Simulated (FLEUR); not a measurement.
# GaAs (P6_3mc) in FLEUR: further runs, part 2 of 2

FLEUR MaX-R8.1 (later development tree). Earlier steps stand in the parts before.

**3. Equation of state, SCAN, 21.38 Å³/atom (volume scaled by 0.94)**

Changes to inp.xml since step 2:

```diff
@@ -6,3 +6,3 @@
    <calculationSetup>
-      <cutoffs Kmax="4.58" Gmax="14.2" GmaxXC="14.2" numbands="0"/>
+      <cutoffs Kmax="4.71" Gmax="14.6" GmaxXC="14.6" numbands="0"/>
       <scfLoop itmax="60" minDistance="0.00001" maxIterBroyd="15" imix="Anderson" alpha="0.05" precondParam="0.0" spinf="2.0" sdNocoIR="T"/>
@@ -27,3 +27,3 @@
       <xi:include xmlns:xi="http://www.w3.org/2001/XInclude" href="sym.xml"> </xi:include>
-      <bulkLattice scale="1.0">
+      <bulkLattice scale="0.9795861087">
          <bravaisMatrix>
@@ -37,3 +37,3 @@
       <species name="Arsenic (As)" element="As" atomicNumber="33">
-         <mtSphere radius="2.14" gridPoints="707" logIncrement="0.017"/>
+         <mtSphere radius="2.08" gridPoints="707" logIncrement="0.017"/>
          <atomicCutoffs lmax="9" lnonsphr="7"/>
@@ -54,3 +54,3 @@
       <species name="Gallium (Ga)" element="Ga" atomicNumber="31">
-         <mtSphere radius="2.14" gridPoints="707" logIncrement="0.017"/>
+         <mtSphere radius="2.08" gridPoints="707" logIncrement="0.017"/>
          <atomicCutoffs lmax="9" lnonsphr="7"/>
```

Potentials or basis: all-electron, FLAPW.

Run with:

```
$ inpgen -f crystal.txt -profile fastHighL
$ # inp.xml edited to the form shown
$ fleur_MPI
```

The log of the run:

```text
Welcome to FLEUR        (www.flapw.de)
      MaX-Release 8.1          (www.max-centre.eu)
 func_ids         267         263         267         263
 MetaGGA potential functional detected - V_tau will be computed
 Auxiliary Potential for radial basis: exchange=         117  correlation=         130
The functional 'SCAN exchange of Sun, Ruzsinszky, and Perdew' is an exchange functional, it belongs to the 'MGGA' family and is defined in the reference(s):
[1] J. Sun, A. Ruzsinszky, and J. P. Perdew.,  Phys. Rev. Lett. 115, 036402 (2015)
The functional 'SCAN correlation of Sun, Ruzsinszky, and Perdew' is a correlation functional, it belongs to the 'MGGA' family and is defined in the reference(s):
[1] J. Sun, A. Ruzsinszky, and J. P. Perdew.,  Phys. Rev. Lett. 115, 036402 (2015)
 Using same functional for VXC and EXC

 ========== k-point set info ==========
 Selected k-point list: default-1
 k-point list type: mesh
 8 x 8 x 4
 Number of k points: 30

 ------------Calculation Setup---------------------------
 Number of MPI-tasks      :            1
 Number of PE/node        :            1
 Number of OMP-threads    :            1
 Most efficient MPI parallelization for:
           1           2           3           5           6          10          15          30
 Additional eigenvalue parallelization possible
 Number of basis functions:         1218
 Approximate size of matrices (H+S) per k-point:         0.044 GB
 --------------------------------------------------------
The functional 'Hammer, Hansen, and Norskov' is an exchange functional, it belongs to the 'GGA' family and is defined in the reference(s):
[1] B. Hammer, L. B. Hansen, and J. K. Nørskov.,  Phys. Rev. B 59, 7413 (1999)
The functional 'Perdew, Burke & Ernzerhof' is a correlation functional, it belongs to the 'GGA' family and is defined in the reference(s):
[1] J. P. Perdew, K. Burke, and M. Ernzerhof.,  Phys. Rev. Lett. 77, 3865 (1996)
[2] J. P. Perdew, K. Burke, and M. Ernzerhof.,  Phys. Rev. Lett. 78, 1396 (1997)
 Using same functional for VXC and EXC
 Using auxiliary GGA potential for the first iteration of MetaGGA calculation.
 Reset of history
 Reset of history
 Iteration:     1   Distance:      19.90520602 me/bohr^3
The functional 'Hammer, Hansen, and Norskov' is an exchange functional, it belongs to the 'GGA' family and is defined in the reference(s):
[1] B. Hammer, L. B. Hansen, and J. K. Nørskov.,  Phys. Rev. B 59, 7413 (1999)
The functional 'Perdew, Burke & Ernzerhof' is a correlation functional, it belongs to the 'GGA' family and is defined in the reference(s):
[1] J. P. Perdew, K. Burke, and M. Ernzerhof.,  Phys. Rev. Lett. 77, 3865 (1996)
[2] J. P. Perdew, K. Burke, and M. Ernzerhof.,  Phys. Rev. Lett. 78, 1396 (1997)
 Using same functional for VXC and EXC
 Iteration:     2   Distance:      19.11004868 me/bohr^3
The functional 'Hammer, Hansen, and Norskov' is an exchange functional, it belongs to the 'GGA' family and is defined in the reference(s):
[1] B. Hammer, L. B. Hansen, and J. K. Nørskov.,  Phys. Rev. B 59, 7413 (1999)
The functional 'Perdew, Burke & Ernzerhof' is a correlation functional, it belongs to the 'GGA' family and is defined in the reference(s):
[1] J. P. Perdew, K. Burke, and M. Ernzerhof.,  Phys. Rev. Lett. 77, 3865 (1996)
[2] J. P. Perdew, K. Burke, and M. Ernzerhof.,  Phys. Rev. Lett. 78, 1396 (1997)
 Using same functional for VXC and EXC
 Iteration:     3   Distance:      18.10166993 me/bohr^3
The functional 'Hammer, Hansen, and Norskov' is an exchange functional, it belongs to the 'GGA' family and is defined in the reference(s):
[1] B. Hammer, L. B. Hansen, and J. K. Nørskov.,  Phys. Rev. B 59, 7413 (1999)
The functional 'Perdew, Burke & Ernzerhof' is a correlation functional, it belongs to the 'GGA' family and is defined in the reference(s):
[1] J. P. Perdew, K. Burke, and M. Ernzerhof.,  Phys. Rev. Lett. 77, 3865 (1996)
[2] J. P. Perdew, K. Burke, and M. Ernzerhof.,  Phys. Rev. Lett. 78, 1396 (1997)
 Using same functional for VXC and EXC
 Iteration:     4   Distance:       2.80485314 me/bohr^3
The functional 'Hammer, Hansen, and Norskov' is an exchange functional, it belongs to the 'GGA' family and is defined in the reference(s):
[1] B. Hammer, L. B. Hansen, and J. K. Nørskov.,  Phys. Rev. B 59, 7413 (1999)
The functional 'Perdew, Burke & Ernzerhof' is a correlation functional, it belongs to the 'GGA' family and is defined in the reference(s):
[1] J. P. Perdew, K. Burke, and M. Ernzerhof.,  Phys. Rev. Lett. 77, 3865 (1996)
[2] J. P. Perdew, K. Burke, and M. Ernzerhof.,  Phys. Rev. Lett. 78, 1396 (1997)
 Using same functional for VXC and EXC
 Iteration:     5   Distance:       1.56186010 me/bohr^3
The functional 'Hammer, Hansen, and Norskov' is an exchange functional, it belongs to the 'GGA' family and is defined in the reference(s):
[... 81 lines left out ...]
 Using same functional for VXC and EXC
 Iteration:    17   Distance:       0.00007804 me/bohr^3
The functional 'Hammer, Hansen, and Norskov' is an exchange functional, it belongs to the 'GGA' family and is defined in the reference(s):
[1] B. Hammer, L. B. Hansen, and J. K. Nørskov.,  Phys. Rev. B 59, 7413 (1999)
The functional 'Perdew, Burke & Ernzerhof' is a correlation functional, it belongs to the 'GGA' family and is defined in the reference(s):
[1] J. P. Perdew, K. Burke, and M. Ernzerhof.,  Phys. Rev. Lett. 77, 3865 (1996)
[2] J. P. Perdew, K. Burke, and M. Ernzerhof.,  Phys. Rev. Lett. 78, 1396 (1997)
 Using same functional for VXC and EXC
 Iteration:    18   Distance:       0.00003025 me/bohr^3
The functional 'Hammer, Hansen, and Norskov' is an exchange functional, it belongs to the 'GGA' family and is defined in the reference(s):
[1] B. Hammer, L. B. Hansen, and J. K. Nørskov.,  Phys. Rev. B 59, 7413 (1999)
The functional 'Perdew, Burke & Ernzerhof' is a correlation functional, it belongs to the 'GGA' family and is defined in the reference(s):
[1] J. P. Perdew, K. Burke, and M. Ernzerhof.,  Phys. Rev. Lett. 77, 3865 (1996)
[2] J. P. Perdew, K. Burke, and M. Ernzerhof.,  Phys. Rev. Lett. 78, 1396 (1997)
 Using same functional for VXC and EXC
 Iteration:    19   Distance:       0.00001174 me/bohr^3
The functional 'Hammer, Hansen, and Norskov' is an exchange functional, it belongs to the 'GGA' family and is defined in the reference(s):
[1] B. Hammer, L. B. Hansen, and J. K. Nørskov.,  Phys. Rev. B 59, 7413 (1999)
The functional 'Perdew, Burke & Ernzerhof' is a correlation functional, it belongs to the 'GGA' family and is defined in the reference(s):
[1] J. P. Perdew, K. Burke, and M. Ernzerhof.,  Phys. Rev. Lett. 77, 3865 (1996)
[2] J. P. Perdew, K. Burke, and M. Ernzerhof.,  Phys. Rev. Lett. 78, 1396 (1997)
 Using same functional for VXC and EXC
 Iteration:    20   Distance:       0.00000400 me/bohr^3

 ********************************************************************
 Run finished successfully
 Stop message:
   all done
 ********************************************************************
```

out.xml (last iteration):

```text
<iteration numberForCurrentRun="   20" overallNumber="   20">
         <energyParameters units="Htr">
            <atomicEP atomType="1" spin="1" branch="4s" branchLowest="-6.55" branchHighest="0.95" value="-0.2329828485"/>
            <atomicEP atomType="1" spin="1" branch="4p" branchLowest="-4.46" branchHighest="1.70" value="0.0028317790"/>
            <atomicEP atomType="1" spin="1" branch="3d" branchLowest="-9.99" branchHighest="-1.02" value="-1.0370360943"/>
[... 148 lines left out ...]
            </atomTypeDependentContributions>
            <tkbTimesEntropy value="0.0000000000"/>
            <freeEnergy value="-8411.9779894172"/>
            <extrapolationTo0K value="-8411.9779894172"/>
         </totalEnergy>
         <densityConvergence units="me/bohr^3">
            <chargeDensity spin="1" distance="0.0000039951"/>
         </densityConvergence>
      </iteration>
```

Wall time 16 min (1 thread of Arm Neoverse V1, shared host); peak memory 0.17 GiB.

What came out:

| Item | Value |
| --- | --- |
| Free energy | -228901.5822 eV |
| Band gap on the k mesh | 1.10 eV, direct |
| Valence electrons inside the program's atomic spheres | As 18.68; Ga 19.05 (radii As 2.08, Ga 2.08 bohr) |

Caveat: the meta-GGA is that of a development version, with a GGA for the radial functions and cores and without core tails.

**4. Equation of state, SCAN, 21.83 Å³/atom (volume scaled by 0.96)**

Changes to inp.xml since step 3:

```diff
@@ -27,3 +27,3 @@
       <xi:include xmlns:xi="http://www.w3.org/2001/XInclude" href="sym.xml"> </xi:include>
-      <bulkLattice scale="0.9795861087">
+      <bulkLattice scale="0.9864848297">
          <bravaisMatrix>
```

Run with:

```
$ inpgen -f crystal.txt -profile fastHighL
$ # inp.xml edited to the form shown
$ fleur_MPI
```

Run time: 16 min. Hardware: 1 thread of Arm Neoverse V1, shared host; peak memory 0.17 GiB.

Results (log left out):

* Free energy: -228901.6242 eV
* Band gap on the k mesh: 1.05 eV, direct
* Valence electrons inside the program's atomic spheres: As 18.67; Ga 19.03 (radii As 2.08, Ga 2.08 bohr)

Caveat: the meta-GGA is that of a development version, with a GGA for the radial functions and cores and without core tails.

**5. Equation of state, SCAN, 22.74 Å³/atom**

Changes to inp.xml since step 4:

```diff
@@ -27,3 +27,3 @@
       <xi:include xmlns:xi="http://www.w3.org/2001/XInclude" href="sym.xml"> </xi:include>
-      <bulkLattice scale="0.9864848297">
+      <bulkLattice scale="1.0000000000">
          <bravaisMatrix>
```

Run with:

```
$ inpgen -f crystal.txt -profile fastHighL
$ # inp.xml edited to the form shown
$ fleur_MPI
```

Run time: 18 min. Hardware: 1 thread of Arm Neoverse V1, shared host; peak memory 0.18 GiB.

It converged, with:

```yaml
Free_energy: -228901.6501 eV
Band_gap_on_the_k_mesh: 0.73 eV, direct
Valence_electrons_inside_the_program's_atomic_spheres: As 18.64; Ga 19.00 (radii As 2.08, Ga 2.08 bohr)
```

Caveat: the meta-GGA is that of a development version, with a GGA for the radial functions and cores and without core tails.

**6. Equation of state, SCAN, 23.65 Å³/atom (volume scaled by 1.04)**

Changes to inp.xml since step 5:

```diff
@@ -27,3 +27,3 @@
       <xi:include xmlns:xi="http://www.w3.org/2001/XInclude" href="sym.xml"> </xi:include>
-      <bulkLattice scale="1.0000000000">
+      <bulkLattice scale="1.0131594038">
          <bravaisMatrix>
```

Potentials or basis: all-electron, FLAPW.

Run with:

```
$ inpgen -f crystal.txt -profile fastHighL
$ # inp.xml edited to the form shown
$ fleur_MPI
```

Wall time 19 min (1 thread of Arm Neoverse V1, shared host); peak memory 0.18 GiB.

Results (log left out):

```yaml
Free_energy: -228901.6117 eV
Band_gap_on_the_k_mesh: 0.42 eV, direct
Valence_electrons_inside_the_program's_atomic_spheres: As 18.61; Ga 18.97 (radii As 2.08, Ga 2.08 bohr)
```

Caveat: the meta-GGA is that of a development version, with a GGA for the radial functions and cores and without core tails.

**7. Equation of state, SCAN, 24.11 Å³/atom (volume scaled by 1.06)**

Changes to inp.xml since step 6:

```diff
@@ -27,3 +27,3 @@
       <xi:include xmlns:xi="http://www.w3.org/2001/XInclude" href="sym.xml"> </xi:include>
-      <bulkLattice scale="1.0131594038">
+      <bulkLattice scale="1.0196128224">
          <bravaisMatrix>
```

Run with:

```
$ inpgen -f crystal.txt -profile fastHighL
$ # inp.xml edited to the form shown
$ fleur_MPI
```

Run time: 20 min. Hardware: 1 thread of Arm Neoverse V1, shared host; peak memory 0.19 GiB.

Results (log left out):

| Property | Result |
| --- | --- |
| Free energy | -228901.5727 eV |
| Band gap on the k mesh | 0.28 eV, direct |
| Valence electrons inside the program's atomic spheres | As 18.60; Ga 18.96 (radii As 2.08, Ga 2.08 bohr) |

Caveat: the meta-GGA is that of a development version, with a GGA for the radial functions and cores and without core tails.

**8. Equation of state, SCAN**

No new run: the results of the series are fitted here.

What came out:

```yaml
Equilibrium_volume: 22.62 Å³/atom
Bulk_modulus_at_fixed_shape_and_positions: 72 GPa
```

Energy against volume, from the lowest point:
| volume (Å³/atom) | energy (meV/atom) |
| --- | --- |
| 21.377 | 16.99 |
| 21.832 | 6.49 |
| 22.742 | 0.00 |
| 23.652 | 9.61 |
| 24.106 | 19.37 |

Caveat: the meta-GGA is that of a development version, with a GGA for the radial functions and cores and without core tails; the cell was scaled at fixed shape and fractional positions, which overstates the stiffness of a crystal with free parameters, most of all of layers and chains.
